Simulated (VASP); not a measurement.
Crystal: CaMg2Bi2.

```xyz
5
Lattice="4.7300 0.0000 0.0000 -2.3650 4.0963 0.0000 0.0000 0.0000 7.6800" Properties=species:S:1:pos:R:3 pbc="T T T"
Ca    0.0000    0.0000    0.0000
Mg    0.0000    2.7309    4.8376
Mg    2.3650    1.3654    2.8424
Bi    0.0000    2.7309    1.8601
Bi    2.3650    1.3654    5.8199
```

```yaml
Program: VASP 6.6.1
Task: relaxation of cell and atoms
Functional: PBE
Potentials_or_basis: VASP PAW PBE potentials, release 64 (Ca_pv, Mg, Bi)
Cutoff: 300 eV
k_mesh: 5 × 5 × 2
Occupations: gaussian, width 0.03 eV
Spin: no spin polarisation
```

At the start: pressure 1.5 GPa; volume 29.76 Å³/atom.

Task: Where does the relaxation end?

Result: Over 7 steps the energy falls by 6.0 meV/atom and the volume is 30.80 Å³/atom (+3.5 %); space group P-3m1 (No. 164, to 0.05 Å).

Step by step:
```tsv
step	energy change (eV)	largest force (eV/Å)	pressure (GPa)	volume (Å³)
1	0.0000	0.1811	1.47	148.80
2	-0.0275	0.0653	-0.11	154.76
3	-0.0276	0.0697	-0.05	154.52
4	-0.0285	0.0610	-0.04	154.40
5	-0.0297	0.0353	0.01	154.02
6	-0.0297	0.0330	0.01	153.98
7	-0.0300	0.0066	-0.01	153.98
```

Final structure:
```cif
data_structure
_symmetry_space_group_name_H-M 'P 1'
_symmetry_Int_Tables_number 1
_cell_length_a 4.8004
_cell_length_b 4.8004
_cell_length_c 7.7160
_cell_angle_alpha 90.000
_cell_angle_beta 90.000
_cell_angle_gamma 120.000
_cell_volume 153.98
loop_
_atom_site_label
_atom_site_type_symbol
_atom_site_fract_x
_atom_site_fract_y
_atom_site_fract_z
_atom_site_occupancy
Ca1 Ca 0.00000 0.00000 0.00000 1
Mg1 Mg 0.33333 0.66667 0.62803 1
Mg2 Mg 0.66667 0.33333 0.37197 1
Bi1 Bi 0.33333 0.66667 0.23857 1
Bi2 Bi 0.66667 0.33333 0.76143 1
```

Run time: the PBE cell relaxation behind this (5 atoms in its input) took 40 s of wall time on one MPI rank of Intel Xeon Platinum 8488C (Sapphire Rapids). Command: `mpirun -np 1 vasp_std > vasp.out`. The host was shared with other jobs.
